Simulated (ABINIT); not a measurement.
Input of an ABINIT 10.8.3 (patched build) run:

The input run.abi:

```
# Pseudopotentials
pp_dirpath "./"
pseudos "Rh.LDA_PW-JTH.xml, Nb.LDA_PW-JTH.xml"

# Structure
acell 2.842 2.842 3.809 Angstrom
rprim
     1.0000000000     0.0000000000     0.0000000000
     0.0000000000     1.0000000000     0.0000000000
     0.0000000000     0.0000000000     1.0000000000
ntypat 2
znucl 45 41
natom 2
typat 1 2
xred
     0.5000000000     0.5000000000     0.5000000000
     0.0000000000     0.0000000000     0.0000000000
chkprim 0
chksymtnons 0
tolsym 1.0e-6

# Plane-wave basis
ecut 16.0
pawecutdg 32.0

# k points
kptopt 1
ngkpt 9 9 7
nshiftk 1
shiftk 0.0 0.0 0.0

# Exchange and correlation
ixc 7

# Bands and occupations
nband 19
occopt 3
tsmear 0.05 eV

# SCF cycle
nstep 100
tolvrs 1.0e-9

# Output
iomode 3
prtwf 0
prtden 0
prteig 0
prtebands 0
enunit 2

# Relaxation
ionmov 2
ntime 60
tolmxf 0.0001
optcell 2
dilatmx 1.08
ecutsm 0.5
```

Potentials or basis: JTH PAW LDA v2.0.

Launch:

```sh
$ abinit run.abi > log 2>&1
```

What does it give for the band gap on the k mesh?

None (metal or under the smearing width).

What does it give for the space group after relaxing (to 0.05 Å)?

P4/mmm (No. 123).

Estimate the relaxed volume.

14.99 Å³/atom.

Final structure:
```yaml
crystal:
  lattice:
    - [2.80154, 0.00000, 0.00000]
    - [0.00000, 2.80154, 0.00000]
    - [0.00000, 0.00000, 3.82087]
  atoms:
    - { symbol: Rh, position: [0.50000, 0.50000, 0.50000] }
    - { symbol: Nb, position: [0.00000, 0.00000, 0.00000] }
```

LDA usually gives volumes a few per cent too small. Zero-point motion and thermal expansion aren't in these numbers.

Timing: the LDA cell relaxation behind this (2 atoms in its input) took 81 s of wall time on one thread of AMD EPYC 9R45 (Zen 5). The host was shared with other jobs, which can slow a run.
